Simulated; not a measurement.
The system is Bi2Te2Se.

```xyz
5
Lattice="2.1610 1.2476 10.5856 -2.1610 1.2476 10.5856 0.0000 -2.4953 10.5856" Properties=species:S:1:pos:R:3 pbc="T T T"
Bi    0.0000    0.0000   12.4398
Bi    0.0000    0.0000   19.3169
Te    0.0000    0.0000   24.7831
Te    0.0000    0.0000    6.9736
Se    0.0000    0.0000    0.0000
```

The cell is a database's computed one.

```yaml
Program: an electronic-structure code
Task: single point
Functional: PBE
Potentials_or_basis: all-electron LAPW, scalar-relativistic
Cutoff: 207 eV (chosen from the basis error)
Basis_error_allowed: 0.001 eV/atom
k_mesh: 7 × 7 × 7
Occupations: fermi-dirac, width 0.05 eV
Spin: no spin polarisation
```

On this cell: pressure 0.9 GPa; largest force 0.141 eV/Å; band gap on the k mesh 0.47 eV, direct.

The same run follows on a disturbed copy (atoms moved at random, drawn with an rms of 0.05 Å):

```
CELL_PARAMETERS angstrom
2.16097 1.24764 10.58557
-2.16097 1.24764 10.58557
0.00000 -2.49527 10.58557
ATOMIC_POSITIONS crystal
Bi 0.39899 0.39065 0.38552
Bi 0.61450 0.60721 0.59921
Te 0.78053 0.77699 0.78555
Te 0.21211 0.22366 0.22110
Se 0.99463 0.99982 0.00807
```

Problem. What changes?

Solution. The energy moves by +2.2 meV/atom; pressure 0.8 GPa; largest force 0.343 eV/Å; band gap on the k mesh 0.48 eV, direct.

Forces in eV/Å, atoms in the order of the input:
```
Bi  -0.014 -0.091  0.055
Bi  -0.109 -0.084  0.315
Te  -0.018  0.067  0.054
Te   0.125  0.059 -0.236
Se   0.017  0.048 -0.187
```

Stress tensor (GPa, compression positive):
```
 0.85  0.16 -0.30
 0.16  0.85  0.01
-0.30  0.01  0.62
```

Caveats: spin-orbit coupling is left out, which as a rule narrows the gap of such compounds by several tenths of an eV; an odd mesh through Γ misses points on the zone boundary, where band edges often lie.

Timing: of two timed runs behind this (PBE single point; inputs of 5 atoms), the shorter took 27 s of wall time and the longer 2.8 min, on 4 threads of Intel Xeon Platinum 8375C (Ice Lake). Launch command: `dft run input.yaml --threads 4 --pin off --max-ram 12288MiB --backend cpu --events-out ev --progress --plain --runs-dir out`. The hosts were shared, so the times are rough. The program was a development build.
